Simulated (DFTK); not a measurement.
Write the native input for DFTK 0.8.2 that does the following.

* Task: single point
* Functional: PBE
* Potentials or basis: dojo.nc.sr.pbe.v0_4_1.standard.upf (PBE)
* Cutoff: 980 eV
* k mesh: 7 × 7 × 7
* Occupations: fermi-dirac, width 0.05 eV
* Spin: no spin polarisation
* Valence electrons: S 6, Sn 14
* SCF tolerance on the density: 1e-06

The system is SnS.

```
Sn S
1.0
     2.07400   -5.74000    0.00000
     2.07400    5.74000    0.00000
     0.00000    0.00000    4.17700
Sn S
2 2
Direct
  0.12000 0.88000 0.75000
  0.88000 0.12000 0.25000
  0.34900 0.65100 0.75000
  0.65100 0.34900 0.25000
```

Measurements of this composition are mostly on another form, of space group No. 62.

One way to write it, as run:

run.jl

```julia
using DFTK
using PseudoPotentialData
using Unitful, UnitfulAtomic
using LinearAlgebra, Printf
include("save.jl")
disable_threading()

# lattice vectors are the columns
lattice = austrip(1u"Å") * [         2.074          2.074            0.0;
                    -5.74           5.74            0.0;
                      0.0            0.0          4.177]
symbols   = [:Sn, :Sn, :S, :S]
positions = [[0.12, 0.88, 0.75],
             [0.88, 0.12, 0.25],
             [0.349, 0.651, 0.75],
             [0.651, 0.349, 0.25]]
pseudopotentials = PseudoFamily("dojo.nc.sr.pbe.v0_4_1.standard.upf")
elements = Dict(s => ElementPsp(s, pseudopotentials) for s in unique(symbols))
atoms    = [elements[s] for s in symbols]

build_model(lattice, positions; symmetries=true) =
    model_DFT(lattice, atoms, positions;
              functionals=PBE(),
              temperature=austrip(0.05u"eV"),
              smearing=Smearing.FermiDirac(),
              symmetries)
Ecut  = 36.0  # hartree
kgrid = [7, 7, 7]
tol   = 1e-6
to_GPa = ustrip(uconvert(u"GPa", 1u"hartree/bohr^3"))

model = build_model(lattice, positions)
basis = PlaneWaveBasis(model; Ecut, kgrid)
display(basis)
scfres = self_consistent_field(basis;
                               tol,
                               nbandsalg=AdaptiveBands(model; n_bands_converge=25))
display(scfres.energies)
@printf "Fermi level: %.6f eV\n" ustrip(auconvert(u"eV", something(scfres.εF, NaN)))
forces = compute_forces_cart(scfres)
println("Forces (eV/Å)")
for (s, f) in zip(symbols, forces)
    @printf "%-3s %12.6f %12.6f %12.6f\n" s ustrip.(auconvert.(u"eV/Å", f))...
end
stress = compute_stresses_cart(scfres)
println("Stress (GPa)")
display(round.(stress * to_GPa; digits=4))
println("Levels at the first k-point (eV): ", round.(ustrip.(auconvert.(u"eV", scfres.eigenvalues[1][1:scfres.n_bands_converge])); digits=4))
save_scf!(scfres; forces, stress)
```

Potentials or basis: dojo.nc.sr.pbe.v0_4_1.standard.upf (PBE).

Run with:

```sh
$ julia --threads=1 run.jl  # save.jl only writes the numbers to a file and isn't shown; printed stress counts tension as positive; times include loading and compiling
```

Results of the run:

* Pressure: -1.3 GPa
* Largest force: 0.396 eV/Å
* Band gap on the k mesh: 0.84 eV, indirect (least direct gap 0.97 eV)

Caveat: spin-orbit coupling is left out, which moves the levels of the heavy elements; an odd mesh through Γ misses points on the zone boundary, where band edges often lie; the cell was measured hot, at 905 K.

Run time: 14 min on 1 thread of Intel(R) Xeon(R) Platinum 8375C CPU @ 2.90GHz (Ice Lake), with other jobs on the host, peak memory 4.3 GiB.
